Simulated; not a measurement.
Relaxed (001) slab cut from NbAs (space group I4_1md (No. 109)); the slab's formula is NbAs, its outer planes Nb (top) and As (bottom):

```yaml
crystal:
  lattice:
    - [3.43931, 0.00000, 0.00000]
    - [0.00000, 3.43931, 0.00000]
    - [0.00000, 0.00000, 24.63950]
  atoms:
    - { symbol: As, position: [0.00000, 0.00000, 0.30385] }
    - { symbol: Nb, position: [0.50000, 0.50000, 0.34281] }
    - { symbol: As, position: [0.50000, 0.00000, 0.42223] }
    - { symbol: Nb, position: [0.00000, 0.50000, 0.46136] }
    - { symbol: As, position: [0.50000, 0.50000, 0.54030] }
    - { symbol: Nb, position: [0.00000, 0.00000, 0.57909] }
    - { symbol: As, position: [0.00000, 0.50000, 0.65898] }
    - { symbol: Nb, position: [0.50000, 0.00000, 0.69137] }
```

These are results of DFT PBEsol, scalar-relativistic, plane waves, PAW, not measurements. Plane waves to 420 eV, a k mesh through Γ of 10×10×1 on the computed 8-atom cell and Gaussian smearing (0.10 eV); no spin polarisation. The cell repeats along c with a dipole correction in the vacuum.

The potential is the smooth part; its values at the atoms depend on the PAW datasets.

**Question.** How does the plane-averaged electrostatic potential energy of an electron run along c, counted from the Fermi level?

**Answer.** (z (Å), V (eV)): (2.74, 5.11), (3.01, 5.11), (3.29, 5.11), (3.56, 5.11), (3.83, 5.11), (4.11, 5.11), (4.38, 5.10), (4.65, 5.09), (4.93, 5.08), (5.20, 5.04), (5.48, 4.96), (5.75, 4.77), (6.02, 4.38), (6.30, 3.54), (6.57, 1.62), (6.84, -1.26), (7.12, -2.62), (7.39, -3.53), (7.67, -6.88), (7.94, -12.43), (8.21, -15.75), (8.49, -14.81), (8.76, -11.26), (9.03, -6.07), (9.31, -1.92), (9.58, -1.43), (9.86, -2.63), (10.13, -2.99), (10.40, -4.35), (10.68, -8.82), (10.95, -14.18), (11.22, -15.97), (11.50, -14.04), (11.77, -9.75), (12.05, -4.51), (12.32, -1.40), (12.59, -1.98), (12.87, -2.84), (13.14, -3.25), (13.41, -5.74), (13.69, -11.14), (13.96, -15.51), (14.24, -15.56), (14.51, -12.59), (14.78, -7.60), (15.06, -2.81), (15.33, -1.24), (15.61, -2.60), (15.88, -3.58), (16.15, -5.28), (16.43, -10.11), (16.70, -15.69), (16.97, -17.22), (17.25, -13.91), (17.52, -8.70), (17.80, -3.31), (18.07, 0.19), (18.34, 1.89), (18.62, 2.83), (18.89, 3.36), (19.16, 3.66), (19.44, 3.84), (19.71, 3.94), (19.99, 3.99), (20.26, 4.02), (20.53, 4.04), (20.81, 4.05), (21.08, 4.05), (21.35, 4.06), (21.63, 4.06), (21.90, 4.06)

The vacuum level lies 4.06 eV (top face) and 5.11 eV (bottom face) above the Fermi level.

Cost: 1 run of about 6.8 core-minutes, on Intel Xeon Processor @ 2.70GHz (shared hosts).